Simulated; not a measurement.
## SnPbO3, space group Pm-3m: a band structure, step by step

With the program, Python API.

Input file `POSCAR_snpbo3`:
```text
SnPbO3
1.0
   4.12767100    0.00000000    0.00000000
   0.00000000    4.12767100    0.00000000
   0.00000000    0.00000000    4.12767100
Sn Pb O
1 1 3
Direct
   0.50000000    0.50000000    0.50000000
   0.00000000    0.00000000    0.00000000
   0.50000000    0.50000000    0.00000000
   0.50000000    0.00000000    0.50000000
   0.00000000    0.50000000    0.50000000
```

Run as a notebook:

**Cell 1**
```python
import dft as az
from ase.io import read
import matplotlib.pyplot as plt
import numpy as np
```

**Cell 2**
```python
atoms = read("POSCAR_snpbo3", format="vasp")
xtal = az.Crystal.from_ase(atoms)
```

**Cell 3**
```python
[site.symbol for site in xtal.resolved().sites]
```
Output:
```text
['Sn', 'Pb', 'O', 'O', 'O']
```

**Cell 4**
```python
path = [
    ("G", (0.0, 0.0, 0.0)),
    ("X", (0.0, 0.5, 0.0)),
    ("M", (0.5, 0.5, 0.0)),
    ("G", (0.0, 0.0, 0.0)),
    ("R", (0.5, 0.5, 0.5)),
    ("X", (0.0, 0.5, 0.0)),
]
calculation = (
    xtal.calculation()
    .functional("pbesol", dispersion="D3(BJ)")
    .accuracy("medium")
    .occupations("Fixed")
    .pseudopotentials("paw")
    .kpoints(spacing=0.32)
    .band_structure([point for _, point in path], intervals=6)
    .scf(extra_bands=10)
    .stress()
)
def show(event):
    row = event["data"]
    if event["event"] == "scf_iter" and row.get("harris_foulkes_ev") is not None:
        print(f"  iteration {row['iter']:3d}  Harris-Foulkes {row['harris_foulkes_ev']:.5f} eV  residual {row['dr2_ev']:.2e}")
```

**Cell 5**
```python
outcome = calculation.session().plan().execute(on_event=show)
r = outcome.report
```
Output:
```text
DeckWarning: basis.ecutwfc = 420 eV, auto-derived from the records' recommended cutoffs: set by Sn (normal level)
  iteration   1  Harris-Foulkes -19387.72070 eV  residual 1.44e-01
  iteration   2  Harris-Foulkes -19387.68600 eV  residual 5.77e-03
  iteration   3  Harris-Foulkes -19387.68438 eV  residual 3.58e-04
  iteration   4  Harris-Foulkes -19387.68437 eV  residual 2.25e-05
  iteration   5  Harris-Foulkes -19387.68437 eV  residual 2.01e-07
  iteration   6  Harris-Foulkes -19387.68437 eV  residual 1.32e-08
```

**Cell 6**
```python
r["n_kpoints"], r["n_symmetry_ops"], r["n_pw"]
```
Output:
```text
(10, 48, 1357)
```

**Cell 7**
```python
outcome.lattice.cell_ang
```
Output:
```text
array([[4.127671, 0.      , 0.      ],
       [0.      , 4.127671, 0.      ],
       [0.      , 0.      , 4.127671]])
```

**Cell 8**
```python
print(f"free energy      {r['free_energy_ev']:.5f} eV")
print(f"per atom         {r['free_energy_ev'] / len(outcome.lattice.sites):.5f} eV")
print(f"SCF iterations   {r['n_iterations']}  (converged: {r['converged']})")
```
Output:
```text
free energy      -19387.68437 eV
per atom         -3877.53687 eV
SCF iterations   6  (converged: True)
```

**Cell 9**
```python
stress = np.array(r["stress_gpa"])
print(f"pressure {np.trace(stress) / 3:.3f} GPa")
print("stress tensor, GPa, positive in compression")
np.round(stress, 3) + 0.0
```
Output:
```text
pressure -8.648 GPa
stress tensor, GPa, positive in compression
array([[-8.648,  0.   ,  0.   ],
       [ 0.   , -8.648,  0.   ],
       [ 0.   ,  0.   , -8.648]])
```

**Cell 10**
```python
bands = outcome.band_structure()
fermi = bands.fermi_energy_ev
print(f"zero of the bands: {fermi:.3f} eV, the Fermi level found on the SCF mesh")
reciprocal = 2 * np.pi * np.linalg.inv(outcome.lattice.cell_ang).T
steps = np.linalg.norm(np.diff(bands.kpoints_frac @ reciprocal, axis=0), axis=1)
distance = np.concatenate([[0], np.cumsum(steps)])
fig, ax = plt.subplots(figsize=(5, 4))
for channel, colour in zip(bands.channels, ("C0", "C3")):
    ax.plot(distance, channel.eigenvalues_ev - fermi, colour, lw=1)
ax.set_xticks(distance[::6], [label for label, _ in path])
ax.set(ylim=(-4, 4), ylabel="E - E_F (eV)", xlim=(0, distance[-1]))
ax.grid(axis="x")
fig.savefig("bands.png", dpi=100)
first = bands.channels[0].eigenvalues_ev - fermi
near = np.argsort(np.abs(first.mean(axis=0)))[:4]
for band in sorted(near):
    print(f"band {band + 1}: {first[:, band].min():.3f} to {first[:, band].max():.3f} eV")
```
Output:
```text
zero of the bands: 9.301 eV, the Fermi level found on the SCF mesh
band 20: -1.652 to -0.662 eV
band 21: -1.080 to 0.106 eV
band 22: -0.924 to 0.106 eV
band 23: -0.907 to 0.132 eV
```

Notes:
- These settings explore the input space; cutoff and mesh may be short of convergence.
- With fixed filling the reported Fermi level is the top filled level among the k-points of the SCF.
- At these settings the cell as given stands under about -9 GPa, so it isn't at this functional's equilibrium volume.
- This cell is a computed structure, which may not be the phase found in nature.
- Levels are Kohn-Sham eigenvalues on this mesh, without spin-orbit coupling.
- Warnings are shown shortened and without file and line.
- Hardware and time: 5.2 s on 1 thread of Arm Neoverse V1, on a shared host, peak memory 0.47 GiB.

(Lines on the test bed's own set-up are left out of the output.)
